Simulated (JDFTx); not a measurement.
**SiC (Moissanite 3C) in JDFTx: the effect of exact exchange share**

SiC (Moissanite 3C):

```
Si C
1.0
     0.00000    2.17900    2.17900
     2.17900    0.00000    2.17900
     2.17900    2.17900    0.00000
Si C
1 1
Cartesian
  0.0000 0.0000 0.0000
  3.2685 3.2685 3.2685
```

Alike in all runs:

| Property | Result |
| --- | --- |
| Program | JDFTx 1.7.0 (patched build) |
| Task | single point |
| Potentials or basis | PseudoDojo-SR-PBE-0.5-standard with smoothed tails |
| Cutoff | 1116 eV |
| Density cutoff | 8925 eV |
| k mesh | 3 × 3 × 3 |
| Occupations | fermi-dirac, width 0.05 eV |
| Spin | no spin polarisation |

| exact exchange share | functional | gap on the mesh (eV) | pressure (GPa) |
| --- | --- | --- | --- |
| 0.1 | PBE0 (exact-exchange share 0.1) | 3.22 | 3.6 |
| 0.2 | PBE0 (exact-exchange share 0.2) | 3.95 | 2.4 |
| 0.25 | PBE0 (exact-exchange share 0.25) | ? | ? |
| 0.3 | PBE0 (exact-exchange share 0.3) | 4.69 | 1.2 |
| 0.4 | PBE0 (exact-exchange share 0.4) | 5.43 | 0.2 |

**Question.** What does the run with exact exchange share 0.25 give?

**Answer.** gap on the mesh 4.32 eV; pressure 1.8 GPa.

Worked out: A straight line through the other rows of the gap on the mesh, of slope 7.37 eV per unit of exact exchange share, gives 4.32 eV, against the run's 4.32. A straight line through the other rows of the pressure, of slope -11.4 GPa per unit of exact exchange share, gives 1.8 GPa, against the run's 1.8.

Caveats: all runs use coarse meshes; the hybrid runs on potentials with a model core; the potentials were made for another functional, which shifts forces and pressure; an odd mesh through Γ misses points on the zone boundary, where band edges often lie.

Cost: 5 timed runs behind this (PBE0 single point; inputs of 2 atoms) needed 2.3 to 3.2 min of wall time each (median 2.6 min), on one thread of Intel Xeon 6975P-C (Granite Rapids). Launch command: `jdftx -c 1 -i SiC.in -o SiC.out`. The hosts were shared with other jobs, which can slow a run.
